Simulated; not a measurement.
# Cu2Se: equation of state

One table from this session's results is given with a row withheld; the runs are named, their logs left out.

Program: an electronic-structure code. Level of theory: DFT LDA, scalar-relativistic. These are calculated values, not measurements.

### The system as given

The structure is cubic, space group F-43m (No. 216). The conventional cell has a = 5.840 Å, b = 5.840 Å, c = 5.840 Å, α = 90.00°, β = 90.00°, γ = 90.00°. Cu (site symmetry -43m) has 4 Se at 2.53 Å and 4 Cu at 2.53 Å in its first shell of neighbours. Cu (site symmetry -43m) has 4 Cu at 2.53 Å in its first shell of neighbours. Se (site symmetry -43m) is surrounded by 4 Cu at 2.53 Å.

Structure file:

```
Cu Se
1.0
     0.00000    2.92000    2.92000
     2.92000    0.00000    2.92000
     2.92000    2.92000    0.00000
Cu Se
2 1
Cartesian
  4.3800 4.3800 4.3800
  2.9200 2.9200 2.9200
  0.0000 0.0000 0.0000
```

Atoms are numbered in the order of the input: Cu1, Cu2, Se3.

Set-up of the first run:

The input, input.yaml:

```yaml
crystal:
  lattice:
    - [0.0, 2.8603914374, 2.8603914374]
    - [2.8603914374, 0.0, 2.8603914374]
    - [2.8603914374, 2.8603914374, 0.0]
  atoms:
    - { symbol: Cu, position: [0.75, 0.75, 0.75] }
    - { symbol: Cu, position: [0.5, 0.5, 0.5] }
    - { symbol: Se, position: [0.0, 0.0, 0.0] }
kpoints:
  mp_grid: { grid: [12, 12, 12] }
  band_path:
    path:
      - [0.0, 0.0, 0.0]
      - [-0.5, -0.5, 0.0]
      - [-0.375, -0.375, 0.25]
      - [-0.375, 0.0, 0.375]
      - [0.0, 0.0, 0.0]
      - [0.0, 0.0, 0.5]
      - [-0.5, -0.25, 0.25]
      - [-0.5, -0.5, 0.0]
    npoints: 5
scf:
  occupations: { method: fermi_dirac, width: 0.05 }
hamiltonian:
  xc: lda
  pseudopotentials: { kind: all_electron, lapw: { basis_error: 0.0005 } }
output:
  forces: true
  stress: true
  eigenvalues: true
```

Command:

```bash
> dft run input.yaml --threads 1 --pin off --max-ram 4096MiB --backend cpu --events-out ev --progress --plain --runs-dir out
```

Steps of the session up to this table: Volume × 0.94, LAPW; Volume × 0.94, PAW; Volume × 0.94, crystal datasets; Volume × 0.98, LAPW; Volume × 0.98, PAW; Volume × 0.98, crystal datasets; Volume × 1.01, LAPW; Volume × 1.01, PAW; Volume × 1.01, crystal datasets; Volume × 1.04, LAPW; Volume × 1.04, PAW; Volume × 1.04, crystal datasets.

One table of the session follows, with a row left open; its other results are not shown here.

| method | volume (Å³/atom) | pressure (GPa) |
| --- | --- | --- |
| LAPW | 15.602 | -5.24 |
| LAPW | 16.266 | ? |
| LAPW | 16.764 | -10.70 |
| LAPW | 17.262 | -12.36 |
| PAW | 15.602 | -5.24 |
| PAW | 16.266 | -8.66 |
| PAW | 16.764 | -10.69 |
| PAW | 17.262 | -12.35 |
| crystal datasets | 15.602 | -5.25 |
| crystal datasets | 16.266 | -8.66 |
| crystal datasets | 16.764 | -10.70 |
| crystal datasets | 17.262 | -12.36 |

**Question.** Estimate the row for LAPW, 16.266.

As computed: pressure (GPa): -8.67. In the column «pressure (GPa)» it lies between PAW, 16.764 (-10.69) and PAW, 16.266 (-8.66).

To keep in mind: Warnings in the runs' records: crystal datasets made.

Time and hardware: 12 timed runs behind this (inputs of 3 atoms) took 14 s to 2.4 min of wall time each (median 28 s), on one thread of Arm Neoverse V1. The hosts were shared, and the program was a development build.
